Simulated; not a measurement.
Runs of the program on Si. Symmetry: Fd-3m, No. 227, cubic system. Conventional cell: a = 5.444 Å, b = 5.444 Å, c = 5.444 Å, α = 90.00°, β = 90.00°, γ = 90.00°. Around Si (site symmetry -43m) lie 4 Si at 2.36 Å.

```tsv
task	level	potentials or basis	spin	cell	k mesh	cutoff (eV)	smearing	sphere radius (all atoms)	basis error allowed	other keys	gap on the mesh (eV)	pressure (GPa)	moment (μB)	relaxed volume (Å³/atom)
projected density of states	LDA	all-electron LAPW, scalar-relativistic	collinear, antiferromagnetic start	as given	8 × 8 × 8	270	cold 0.05 eV	1.061 Å	0.002 eV/atom	hamiltonian.pseudopotentials.lapw.muffin_tin_radii = 1.061	(a)	-2.2	0.00	-
relaxation of cell and atoms	r2SCAN+D3(BJ)	all-electron LAPW, non-relativistic	off	relaxed from: atoms moved at random, drawn with an rms of 0.05 Å	8 × 8 × 8	-	fermi-dirac 0.05 eV	-	0.0005 eV/atom	-	0.81	0.0	-	19.97
relaxation of the atoms	PBEsol	all-electron LAPW, relativistic spinors	SOC, no magnetisation	atoms relaxed from: cell strained at random at fixed volume	6 × 6 × 6	-	fixed	-	0.0005 eV/atom	-	none	-0.5	-	-
relaxation of cell and atoms	r2SCAN+D3(BJ)+ATM	all-electron LAPW, point nuclei	collinear, random start	relaxed from: atoms moved at random, drawn with an rms of 0.05 Å	8 × 8 × 8	-	gaussian 0.025 eV	-	0.001 eV/atom	-	0.80	0.0	0.00	19.99
```

Task: Estimate the missing entries.

Result: (a) 0.53.

Caveats: the starting moments weren't kept (some runs); the dispersion damping was fitted for another functional or another form of the correction (some runs); the k mesh is thin for a metal, which can move the energy by tens of meV per atom (some runs).

A k mesh can miss the band edges.

A gap of «none» marks a metal or a gap under the smearing width.

Runs at the PBE level aren't shown here.

Timing: 4 timed runs behind this (inputs of 2 atoms) needed 22 s to 7.7 min of wall time each, on one thread of Arm Neoverse V2 or Intel Xeon Platinum 8375C (Ice Lake). Among them: r2SCAN+D3(BJ) cell relaxation, 78 s; PBEsol relaxation with spin-orbit coupling, 4.4 min. Launch command: `dft run input.yaml --threads 1 --pin off --max-ram 2560MiB --backend cpu --events-out ev --progress --plain --runs-dir out`. The times give a sense of scale, and aren't a controlled comparison. The hosts were shared, and the program was a development build.
